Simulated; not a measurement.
**LaSe: levels along high-symmetry lines**

```xyz
2
Lattice="0.0000 3.0240 3.0240 3.0240 0.0000 3.0240 3.0240 3.0240 0.0000" Properties=species:S:1:pos:R:3 pbc="T T T"
La    0.0000    0.0000    0.0000
Se    3.0240    3.0240    3.0240
```

Atom numbers follow the list: La1, Se2.

The cell is COD entry 1537354, as deposited and not checked against the literature; nothing was relaxed.

Spin–orbit coupling is left out, though it moves levels of the heavy atoms by tenths of an eV or more.

Level of theory: DFT, PBEsol, all-electron LAPW, scalar-relativistic.

Settings: a Γ-centred 7×7×7 k mesh, Fermi–Dirac smearing of 0.02 eV, basis error target 0.25 meV/atom, no spin polarisation.

Points in fractions of the reciprocal vectors of this cell: Γ (0, 0, 0), X (0.5, 0, 0.5), U (0.625, 0.25, 0.625), K (0.375, 0.375, 0.75), L (0.5, 0.5, 0.5), W (0.5, 0.25, 0.75). The path joins them by straight lines in the order Γ–X–U–K–Γ–L–W–X; legs that retrace an earlier one aren't tabulated. Energies are in eV from the Fermi level.

Q: Metal or insulator at this level of theory?

A: No gap opens: metallic or semimetallic.

Q: Tabulate bands 24 to 30, counted from the lowest band of the run, along the path.

A: 
```json
{"k (1/Å)": "0.00", "point": "Γ", "band 24": "-3.01", "band 25": "-3.01", "band 26": "-3.01", "band 27": "0.01", "band 28": "0.01", "band 29": "0.01", "band 30": "0.93"}
{"k (1/Å)": "0.15", "point": "", "band 24": "-3.46", "band 25": "-3.06", "band 26": "-3.06", "band 27": "-0.17", "band 28": "0.19", "band 29": "0.19", "band 30": "0.96"}
{"k (1/Å)": "0.30", "point": "", "band 24": "-4.24", "band 25": "-3.16", "band 26": "-3.16", "band 27": "-0.57", "band 28": "0.63", "band 29": "0.63", "band 30": "1.04"}
{"k (1/Å)": "0.45", "point": "", "band 24": "-4.76", "band 25": "-3.24", "band 26": "-3.24", "band 27": "-0.99", "band 28": "1.08", "band 29": "1.08", "band 30": "1.16"}
{"k (1/Å)": "0.59", "point": "", "band 24": "-4.82", "band 25": "-3.26", "band 26": "-3.26", "band 27": "-1.37", "band 28": "1.27", "band 29": "1.29", "band 30": "1.33"}
{"k (1/Å)": "0.74", "point": "", "band 24": "-4.48", "band 25": "-3.24", "band 26": "-3.24", "band 27": "-1.66", "band 28": "1.35", "band 29": "1.35", "band 30": "1.44"}
{"k (1/Å)": "0.89", "point": "", "band 24": "-4.01", "band 25": "-3.20", "band 26": "-3.20", "band 27": "-1.84", "band 28": "1.39", "band 29": "1.39", "band 30": "1.50"}
{"k (1/Å)": "1.04", "point": "X", "band 24": "-3.78", "band 25": "-3.18", "band 26": "-3.18", "band 27": "-1.90", "band 28": "1.40", "band 29": "1.41", "band 30": "1.51"}
{"k (1/Å)": "1.09", "point": "", "band 24": "-3.78", "band 25": "-3.23", "band 26": "-3.20", "band 27": "-1.86", "band 28": "1.40", "band 29": "1.41", "band 30": "1.51"}
{"k (1/Å)": "1.14", "point": "", "band 24": "-3.78", "band 25": "-3.36", "band 26": "-3.26", "band 27": "-1.74", "band 28": "1.39", "band 29": "1.40", "band 30": "1.51"}
{"k (1/Å)": "1.20", "point": "", "band 24": "-3.79", "band 25": "-3.53", "band 26": "-3.36", "band 27": "-1.57", "band 28": "1.37", "band 29": "1.39", "band 30": "1.50"}
{"k (1/Å)": "1.25", "point": "", "band 24": "-3.80", "band 25": "-3.74", "band 26": "-3.47", "band 27": "-1.36", "band 28": "1.35", "band 29": "1.38", "band 30": "1.50"}
{"k (1/Å)": "1.30", "point": "", "band 24": "-3.96", "band 25": "-3.81", "band 26": "-3.61", "band 27": "-1.12", "band 28": "1.32", "band 29": "1.36", "band 30": "1.49"}
{"k (1/Å)": "1.35", "point": "", "band 24": "-4.18", "band 25": "-3.82", "band 26": "-3.74", "band 27": "-0.85", "band 28": "1.27", "band 29": "1.34", "band 30": "1.48"}
{"k (1/Å)": "1.41", "point": "U", "band 24": "-4.40", "band 25": "-3.88", "band 26": "-3.83", "band 27": "-0.56", "band 28": "1.22", "band 29": "1.31", "band 30": "1.47"}
{"k (1/Å)": "1.50", "point": "", "band 24": "-4.53", "band 25": "-3.93", "band 26": "-3.84", "band 27": "-0.36", "band 28": "1.11", "band 29": "1.34", "band 30": "1.46"}
{"k (1/Å)": "1.59", "point": "", "band 24": "-4.65", "band 25": "-3.95", "band 26": "-3.86", "band 27": "-0.06", "band 28": "0.91", "band 29": "1.38", "band 30": "1.46"}
{"k (1/Å)": "1.68", "point": "", "band 24": "-4.73", "band 25": "-3.94", "band 26": "-3.88", "band 27": "0.27", "band 28": "0.62", "band 29": "1.41", "band 30": "1.45"}
{"k (1/Å)": "1.77", "point": "", "band 24": "-4.73", "band 25": "-3.94", "band 26": "-3.88", "band 27": "0.27", "band 28": "0.62", "band 29": "1.41", "band 30": "1.45"}
{"k (1/Å)": "1.86", "point": "", "band 24": "-4.65", "band 25": "-3.95", "band 26": "-3.86", "band 27": "-0.06", "band 28": "0.91", "band 29": "1.38", "band 30": "1.46"}
{"k (1/Å)": "1.95", "point": "", "band 24": "-4.53", "band 25": "-3.93", "band 26": "-3.84", "band 27": "-0.36", "band 28": "1.11", "band 29": "1.34", "band 30": "1.46"}
{"k (1/Å)": "2.04", "point": "K", "band 24": "-4.40", "band 25": "-3.88", "band 26": "-3.83", "band 27": "-0.56", "band 28": "1.22", "band 29": "1.31", "band 30": "1.47"}
{"k (1/Å)": "2.20", "point": "", "band 24": "-4.94", "band 25": "-4.24", "band 26": "-3.83", "band 27": "0.36", "band 28": "0.98", "band 29": "1.20", "band 30": "1.43"}
{"k (1/Å)": "2.36", "point": "", "band 24": "-5.22", "band 25": "-4.42", "band 26": "-3.78", "band 27": "0.65", "band 28": "1.03", "band 29": "1.05", "band 30": "1.37"}
{"k (1/Å)": "2.51", "point": "", "band 24": "-5.16", "band 25": "-4.39", "band 26": "-3.65", "band 27": "0.31", "band 28": "0.78", "band 29": "1.25", "band 30": "1.30"}
{"k (1/Å)": "2.67", "point": "", "band 24": "-4.76", "band 25": "-4.14", "band 26": "-3.45", "band 27": "0.04", "band 28": "0.49", "band 29": "1.11", "band 30": "1.20"}
{"k (1/Å)": "2.83", "point": "", "band 24": "-4.10", "band 25": "-3.71", "band 26": "-3.24", "band 27": "-0.08", "band 28": "0.24", "band 29": "0.66", "band 30": "1.07"}
{"k (1/Å)": "2.99", "point": "", "band 24": "-3.38", "band 25": "-3.24", "band 26": "-3.07", "band 27": "-0.05", "band 28": "0.07", "band 29": "0.21", "band 30": "0.97"}
{"k (1/Å)": "3.14", "point": "Γ", "band 24": "-3.01", "band 25": "-3.01", "band 26": "-3.01", "band 27": "0.01", "band 28": "0.01", "band 29": "0.01", "band 30": "0.93"}
{"k (1/Å)": "3.27", "point": "", "band 24": "-3.23", "band 25": "-3.13", "band 26": "-3.13", "band 27": "-0.01", "band 28": "0.09", "band 29": "0.09", "band 30": "1.05"}
{"k (1/Å)": "3.40", "point": "", "band 24": "-3.75", "band 25": "-3.42", "band 26": "-3.42", "band 27": "-0.03", "band 28": "0.28", "band 29": "0.28", "band 30": "1.28"}
{"k (1/Å)": "3.53", "point": "", "band 24": "-4.35", "band 25": "-3.77", "band 26": "-3.77", "band 27": "0.03", "band 28": "0.57", "band 29": "0.57", "band 30": "1.43"}
{"k (1/Å)": "3.66", "point": "", "band 24": "-4.91", "band 25": "-4.10", "band 26": "-4.10", "band 27": "0.21", "band 28": "0.87", "band 29": "0.87", "band 30": "1.50"}
{"k (1/Å)": "3.79", "point": "", "band 24": "-5.35", "band 25": "-4.35", "band 26": "-4.35", "band 27": "0.48", "band 28": "1.10", "band 29": "1.10", "band 30": "1.54"}
{"k (1/Å)": "3.92", "point": "", "band 24": "-5.64", "band 25": "-4.51", "band 26": "-4.51", "band 27": "0.75", "band 28": "1.23", "band 29": "1.23", "band 30": "1.55"}
{"k (1/Å)": "4.04", "point": "L", "band 24": "-5.74", "band 25": "-4.56", "band 26": "-4.56", "band 27": "0.87", "band 28": "1.26", "band 29": "1.26", "band 30": "1.56"}
{"k (1/Å)": "4.15", "point": "", "band 24": "-5.68", "band 25": "-4.54", "band 26": "-4.52", "band 27": "0.85", "band 28": "1.22", "band 29": "1.26", "band 30": "1.54"}
{"k (1/Å)": "4.25", "point": "", "band 24": "-5.51", "band 25": "-4.46", "band 26": "-4.40", "band 27": "0.77", "band 28": "1.11", "band 29": "1.27", "band 30": "1.51"}
{"k (1/Å)": "4.36", "point": "", "band 24": "-5.27", "band 25": "-4.33", "band 26": "-4.24", "band 27": "0.65", "band 28": "0.93", "band 29": "1.31", "band 30": "1.47"}
{"k (1/Å)": "4.46", "point": "", "band 24": "-5.01", "band 25": "-4.17", "band 26": "-4.07", "band 27": "0.52", "band 28": "0.72", "band 29": "1.36", "band 30": "1.45"}
{"k (1/Å)": "4.57", "point": "", "band 24": "-4.78", "band 25": "-3.98", "band 26": "-3.91", "band 27": "0.43", "band 28": "0.53", "band 29": "1.41", "band 30": "1.44"}
{"k (1/Å)": "4.67", "point": "", "band 24": "-4.64", "band 25": "-3.84", "band 26": "-3.81", "band 27": "0.38", "band 28": "0.41", "band 29": "1.45", "band 30": "1.45"}
{"k (1/Å)": "4.78", "point": "W", "band 24": "-4.59", "band 25": "-3.78", "band 26": "-3.78", "band 27": "0.36", "band 28": "0.36", "band 29": "1.46", "band 30": "1.46"}
{"k (1/Å)": "4.85", "point": "", "band 24": "-4.53", "band 25": "-3.80", "band 26": "-3.73", "band 27": "-0.04", "band 28": "0.72", "band 29": "1.45", "band 30": "1.47"}
{"k (1/Å)": "4.93", "point": "", "band 24": "-4.36", "band 25": "-3.81", "band 26": "-3.67", "band 27": "-0.47", "band 28": "0.99", "band 29": "1.44", "band 30": "1.48"}
{"k (1/Å)": "5.00", "point": "", "band 24": "-4.11", "band 25": "-3.81", "band 26": "-3.57", "band 27": "-0.88", "band 28": "1.17", "band 29": "1.43", "band 30": "1.49"}
{"k (1/Å)": "5.08", "point": "", "band 24": "-3.80", "band 25": "-3.80", "band 26": "-3.46", "band 27": "-1.26", "band 28": "1.29", "band 29": "1.42", "band 30": "1.50"}
{"k (1/Å)": "5.15", "point": "", "band 24": "-3.79", "band 25": "-3.50", "band 26": "-3.34", "band 27": "-1.58", "band 28": "1.36", "band 29": "1.41", "band 30": "1.51"}
{"k (1/Å)": "5.22", "point": "", "band 24": "-3.78", "band 25": "-3.27", "band 26": "-3.23", "band 27": "-1.81", "band 28": "1.39", "band 29": "1.41", "band 30": "1.51"}
{"k (1/Å)": "5.30", "point": "X", "band 24": "-3.78", "band 25": "-3.18", "band 26": "-3.18", "band 27": "-1.90", "band 28": "1.40", "band 29": "1.41", "band 30": "1.51"}
```

Cost: the run behind this (2 atoms in its input) took 24 s of wall time on one thread of Arm Neoverse V1, with a peak memory of 0.31 GiB. Launch command: `dft run input.yaml --threads 1 --pin off --max-ram 3072MiB --backend cpu --events-out ev --progress --plain --runs-dir out`. The host was shared with other jobs. The program was a development build.
